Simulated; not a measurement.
Input for the program (plane-wave DFT, PAW):

```yaml
crystal:
  lattice:
    - [0.0, 3.680204325, 3.680204325]
    - [3.680204325, 0.0, 3.680204325]
    - [3.680204325, 3.680204325, 0.0]
  atoms:
    - { symbol: Na, position: [0.5, 0.5, 0.5] }
    - { symbol: Na, position: [0.75, 0.75, 0.75] }
    - { symbol: Tl, position: [0.0, 0.0, 0.0] }
    - { symbol: Tl, position: [0.25, 0.25, 0.25] }
basis:
  ecutwfc: 420
kpoints:
  mp_grid: { grid: [10, 10, 10] }
hamiltonian:
  xc: pbesol
scf:
  occupations: { method: gaussian, width: 0.1 }
output:
  forces: true
  stress: true
  eigenvalues: true
```

Launched with
```bash
dft run input.yaml --threads 1 --pin off --max-ram 1331MiB --backend cpu --events-out ev --progress --plain --runs-dir out
```

Theory: DFT PBEsol, scalar-relativistic, plane waves, PAW.

Part of what the program printed, abridged:

```
Pseudopotentials: kind: paw
Pseudopotential: Na, paw, valence charge 9, recommended cutoff 420 eV (normal)
Pseudopotential: Tl, paw, valence charge 13, recommended cutoff 420 eV (normal)
Functional definition: PBEsol
Crystal: 4 atoms, lattice volume = 99.689 Å³
Basis set: ecut = 420 eV, 1917 PW (Γ), exchange–correlation on 72×72×72 points (8 copies of the dense FFT grid, shifted against one another)
Bands: 27, of which v1, the nominal top of the filled ones, is band 22 counted from 1 (21 counted from 0)
Symmetry: 48 space group operations
Space group: Fd-3m (ITA 227), of the structure as read, at distance tolerance 4.6e-5 Å
k-points: 47 of 1000
Initial density: superposition of atomic densities (neutral atoms: chi_scale 0, normalization atom), corrected by the library's trained network
Initial wavefunctions: pseudopotential atomic-orbital guess
Functional: x = pbesol(κ = 0.804, μ = 0.12345679), c = pbesol(β = 0.046)
SCF iter   1: F=—  HF=-25543.610294 eV  |F-HF|=—  |Δ(HF+E_count)|=         —  Δρ=2.73e-3  dr2=5.48e-3  ethr=1.77e-3  ⟨swp⟩=5.7  Hψ=5154  notcnv=0
SCF iter   2: F=—  HF=-25543.604194 eV  |F-HF|=—  |Δ(HF+E_count)|=   6.10e-3  Δρ=9.00e-4  dr2=9.42e-4  ethr=1.25e-5  ⟨swp⟩=2.1  Hψ=2481  notcnv=0
SCF iter   3: F=—  HF=-25543.603945 eV  |F-HF|=—  |Δ(HF+E_count)|=   2.49e-4  Δρ=2.68e-4  dr2=1.36e-4  ethr=2.14e-6  ⟨swp⟩=2.4  Hψ=2271  notcnv=0
SCF iter   4: F=—  HF=-25543.603932 eV  |F-HF|=—  |Δ(HF+E_count)|=   1.30e-5  Δρ=8.12e-5  dr2=9.03e-6  ethr=3.09e-7  ⟨swp⟩=2.0  Hψ=1903  notcnv=0
SCF iter   5: F=—  HF=-25543.603944 eV  |F-HF|=—  |Δ(HF+E_count)|=   1.27e-5  Δρ=5.87e-5  dr2=3.47e-6  ethr=2.05e-8  ⟨swp⟩=2.0  Hψ=2243  notcnv=0
SCF iter   6: F=—  HF=-25543.603943 eV  |F-HF|=—  |Δ(HF+E_count)|=   1.62e-6  Δρ=2.63e-5  dr2=6.59e-7  ethr=7.88e-9  ⟨swp⟩=2.0  Hψ=2184  notcnv=0
SCF iter   7: F=-25543.603943 eV  HF=-25543.603943 eV  |F-HF|=1.62e-9  |Δ(HF+E_count)|=   2.20e-7  Δρ=5.20e-6  dr2=2.30e-8  ethr=2.27e-10  ⟨swp⟩=4.6  Hψ=6026  notcnv=0
SCF 1 converged in 7 iterations: F = -25543.603943 eV  dr2 = 2.30e-8
SCF converged after 7 iterations
Free energy (F): -25543.603943 eV
Harris-Foulkes:  -25543.603943 eV  (|F-HF|=1.62e-9)
Internal energy: -25543.599846 eV  (E = F + TS)
E sigma→0 (E₀):  -25543.601895 eV
Entropy (-TS):   -0.004096 eV (-1.024 meV/atom)
Fermi energy:    8.127524 eV
--- Per-component energies (eV) ---
  E_band       = -418.975100
  E_kinetic    = 911.817938
  E_local      = -4304.641774  (includes V_loc(G=0)·N_el)
  E_nonlocal   = 869.289610
  E_hartree    = 1558.712065
  E_xc         = -534.528271
  E_vxc        = -384.388099  (∫ρ·V_xc dr)
  E_paw        = -20543.813702  (= ΣΔE_a)
  E_vpaw       = -628.472865  (= ΣTr[D̂ρ^β])
  E_aug_tail   = 0.000033  (compensation charges beyond the density's cutoff)
  E_ewald      = -3500.621663
  E_core_change = 0.185918  (= ΣΔE_core)
  E_smearing   = -0.004096  (= −TS)
--- Forces (eV/Å), atoms counted from 1 ---
  atom   1  Na     0.00000000     0.00000000     0.00000000
  atom   2  Na     0.00000000     0.00000000     0.00000000
  atom   3  Tl     0.00000000     0.00000000     0.00000000
  atom   4  Tl     0.00000000     0.00000000     0.00000000
--- Stress (GPa, compression-positive) ---
        1.243402       0.000000       0.000000
        0.000000       1.243402       0.000000
        0.000000       0.000000       1.243402
  P = ⅓ Tr σ = 1.2434 GPa (12.434 kbar)
--- Band table (eV; the first three rows and the last of 47) ---
  k-point 0: bands = ["-44.6700", "-44.6589", "-16.7807", "-16.7807", "-16.7807", "-16.7353", "-16.7353", "-16.7353", "-3.8194", "-3.8194", "-3.8194", "-3.7850", "-3.7850", "-3.3809", "-3.3809", "-3.3809", "-3.3080", "-3.3080", "-1.0894", "5.4624", "8.9361", "8.9361", "8.9361", "9.8072", "9.8072", "9.8072", "10.4717"]
  k-point 1: bands = ["-44.6698", "-44.6591", "-16.7813", "-16.7813", "-16.7807", "-16.7354", "-16.7347", "-16.7347", "-3.8357", "-3.8357", "-3.8193", "-3.7638", "-3.7638", "-3.3894", "-3.3894", "-3.3875", "-3.3015", "-3.3015", "-1.0061", "5.1717", "8.3491", "8.6703", "8.6703", "10.0203", "10.1066", "10.1066", "11.3938"]
  k-point 2: bands = ["-44.6692", "-44.6597", "-16.7828", "-16.7828", "-16.7809", "-16.7358", "-16.7332", "-16.7332", "-3.8537", "-3.8537", "-3.8187", "-3.7342", "-3.7342", "-3.4048", "-3.4045", "-3.4045", "-3.2906", "-3.2906", "-0.7621", "4.4380", "7.6471", "8.2715", "8.2715", "10.4957", "10.4957", "10.7084", "12.1961"]
  k-point 46: bands = ["-44.6645", "-44.6645", "-16.7924", "-16.7924", "-16.7586", "-16.7586", "-16.7246", "-16.7246", "-3.9141", "-3.9141", "-3.6974", "-3.6974", "-3.5612", "-3.5612", "-3.4970", "-3.4970", "-3.2254", "-3.2254", "1.4513", "1.4513", "5.7061", "5.7061", "9.7544", "9.7544", "11.6107", "11.6107", "15.2389"]
```

The calculation finished and met its thresholds.

Spin–orbit coupling is left out, which can shift energies with elements as heavy as these.

Timing: the PBEsol single point behind this (4 atoms in its input) took 4.4 s of wall time on one thread (processor not recorded). The program was a development build.
